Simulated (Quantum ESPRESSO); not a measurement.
## BaC2 under changes of volume

One of the cells (23.530 Å³/atom); the others are scaled copies at fixed shape and fractional positions:

```
CELL_PARAMETERS angstrom
-2.20352 2.20352 3.63449
2.20352 -2.20352 3.63449
2.20352 2.20352 -3.63449
ATOMIC_POSITIONS crystal
Ba 0.00000 0.00000 0.00000
C 0.41299 0.41299 0.00000
C 0.58701 0.58701 0.00000
```

The cell comes from a database or a generator and needn't be the stable form of this composition.

| Item | Value |
| --- | --- |
| Program | Quantum ESPRESSO 7.5 |
| Functional | PBEsol |
| Potentials or basis | GBRV 1.5 PBEsol |
| Cutoff | 612 eV |
| Density cutoff | 4898 eV |
| k mesh | 9 × 9 × 9 |
| Occupations | fermi-dirac, width 0.05 eV |
| Spin | no spin polarisation |

```csv
volume (Å³/atom),energy over the lowest point (meV/atom),pressure (GPa),gap on the mesh (eV)
22.118,5.48,2.4,1.41
22.589,0.49,0.8,1.47
23.059,0.00,-0.6,1.52
23.530,3.56,-1.9,1.57
24.000,?,?,?
24.471,21.26,-4.2,1.65
24.942,34.72,-5.1,1.69
```

Question: What does the run at 24.000 Å³/atom give?

Answer: Energy over the lowest point 10.76 meV/atom; pressure -3.1 GPa; gap on the mesh 1.61 eV.

Worked out: A Birch-Murnaghan fit of order 3 (a polynomial in V^(-2/3)) to the other rows has its minimum at 22.88 Å³/atom with B0 = V·E''(V) = 70 GPa and B' = 4.1 at fixed shape and positions, which overstates the stiffness. It gives 10.76 meV/atom at 24.000 Å³/atom, against the run's 10.76, and -dE/dV = -3.0 GPa, against -3.1. A straight line through the other rows of the gap, of slope 2.3 eV per unit of ln V, gives 1.61 eV, against the run's 1.61.

Energies are extrapolated to zero smearing.

Caveats: spin-orbit coupling is left out, which moves the levels of the heavy elements; an odd mesh through Γ misses points on the zone boundary, where band edges often lie.

Time and hardware: 7 timed runs behind this (PBEsol single point; inputs of 3 atoms) took 36 to 40 s of wall time each (median 37 s), on 2 MPI ranks of Intel Xeon Platinum 8259CL (Skylake/Cascade Lake). Launch command: `OMP_NUM_THREADS=1 mpirun -n 2 pw.x -nk 2 -in pw.in > pw.out`. The hosts were shared with other jobs, which can slow a run.
